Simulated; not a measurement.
Clean, relaxed (110) surface of Ge, space group Fd-3m (No. 227) (top face towards +c; atoms held fixed, by place in the list: 1, 2, 3, 4):

```yaml
crystal:
  lattice:
    - [4.01337, 0.00000, 0.00000]
    - [0.00000, 5.67576, 0.00000]
    - [0.00000, 0.00000, 23.02005]
  atoms:
    - { symbol: Ge, position: [0.50000, 0.00000, 0.36924] }
    - { symbol: Ge, position: [0.00000, 0.25000, 0.36924] }
    - { symbol: Ge, position: [0.00000, 0.50000, 0.45641] }
    - { symbol: Ge, position: [0.50000, 0.75000, 0.45641] }
    - { symbol: Ge, position: [0.50000, 0.99882, 0.54612] }
    - { symbol: Ge, position: [0.00000, 0.25118, 0.54612] }
    - { symbol: Ge, position: [0.00000, 0.50279, 0.63248] }
    - { symbol: Ge, position: [0.50000, 0.74721, 0.63248] }
```

All numbers below come from an electronic-structure code, DFT PBEsol, scalar-relativistic, plane waves, PAW. Plane waves to 420 eV, a k mesh through Γ of 7×5×1 on the computed 8-atom cell and Gaussian smearing (0.10 eV); no spin polarisation. A dipole correction removes the field between periodic images along c.

The adsorption energy is E(slab + adsorbate) − E(slab) − E(free adsorbate, spin-polarised where open-shell). With the adsorbate the cell is lengthened along c to keep the vacuum.

Question: Mg (atom) is put at the hollow (Ge-Ge-Ge) at (0.00, 0.00) site, one adsorbate per 22.8 Å². What structure does it relax to?

Answer: E_ads = -2.54 eV. Contacts: Mg–Ge 2.64 Å, Mg–Ge 2.71 Å, Mg–Ge 3.14 Å.

```
CELL_PARAMETERS angstrom
4.01337 0.00000 0.00000
0.00000 5.67576 0.00000
0.00000 0.00000 25.02005
ATOMIC_POSITIONS crystal
Ge 0.50000 0.00000 0.33973
Ge 0.00000 0.25000 0.33973
Ge 0.00000 0.50000 0.41993
Ge 0.50000 0.75000 0.41993
Ge 0.50000 0.99531 0.50205
Ge 0.00000 0.25550 0.50185
Ge 0.00000 0.48418 0.58898
Ge 0.50000 0.74559 0.58624
Mg 0.00000 0.03631 0.61723
```

Each end is the local minimum or symmetric point that its start leads to. The slab is only 6.0 Å thick, so the energies aren't converged with thickness.

For at least one of the starts the bottom face's work function also shifts by over 0.1 eV: the slab is too thin to screen the adsorbate, so the work functions aren't converged with thickness.

Cost: 3 runs of about 35 core-minutes in all, on Intel Xeon Platinum 8259CL (Skylake/Cascade Lake) (shared hosts).